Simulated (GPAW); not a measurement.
Wanted: an ASE script for a GPAW 26.7.0 run.

```yaml
Task: single point
Functional: PBE
Potentials_or_basis: GPAW PAW data sets (gpaw-data 1.2.1)
Cutoff: 600 eV
Basis: pw
k_mesh: 9 × 9 × 3
Occupations: fermi-dirac, width 0.05 eV
Spin: no spin polarisation
Maxiter: 150
```

The structure of TaS2 lies in TaS2.xyz:

```xyz
6
Lattice="3.3385202152 0.0000000000 0.0000000000 -1.6692601076 2.8912433174 0.0000000000 0.0000000000 0.0000000000 12.5510734900" Properties=species:S:1:pos:R:3 pbc="T T T"
Ta    -0.0380724845     -0.0386327932      9.4344034720
Ta    -0.0119034938      0.0217970834      3.1282923120
S     -0.0326273581      1.9338717002      4.7000004898
S      1.7214662175      1.0279786703     10.9261362095
S      1.6617317445      0.9570998403      7.8508219787
S     -0.0127114157      1.8765412365      1.5797283137
```

The cell is a database's computed one.

The cell isn't the ideal one: atoms moved at random, drawn with an rms of 0.05 Å.

One way to write it, as run:

run.py

```python
from ase.dft.bandgap import bandgap
from ase.io import read, write
from ase.units import GPa
from gpaw import GPAW, PW

atoms = read('TaS2.xyz')

calc = GPAW(mode=PW(600),
            xc='PBE',
            kpts={'size': (9, 9, 3), 'gamma': True},
            occupations={'name': 'fermi-dirac', 'width': 0.05},
            nbands=45,
            convergence={'density': 1e-05, 'energy': 1e-05},
            maxiter=150,
            txt='gpaw.txt')
atoms.calc = calc
energy = atoms.get_potential_energy()
forces = atoms.get_forces()
stress = atoms.get_stress()
calc.write('gs.gpw')
write('result.traj', atoms)
print(f'Energy: {energy:.6f} eV')
print('Forces (eV/A):')
print(forces.round(4))
print('Stress (GPa):', (stress / GPa).round(3))
print('Fermi level:', round(calc.get_fermi_level(), 4), 'eV')
print(f'Gap: {bandgap(calc)[0]:.4f} eV, direct: {bandgap(calc, direct=True)[0]:.4f} eV')
```

Potentials or basis: GPAW PAW data sets (gpaw-data 1.2.1), pw.

Run with:

```console
$ OMP_NUM_THREADS=1 python run.py
```

It gave:

The pressure is 2.2 GPa, the largest force is 1.816 eV/Å and the band gap on the k mesh is none (metal or under the smearing width).

Wall time 9.6 min on 1 thread of Arm Neoverse V1 (shared host), peak memory 0.66 GiB.
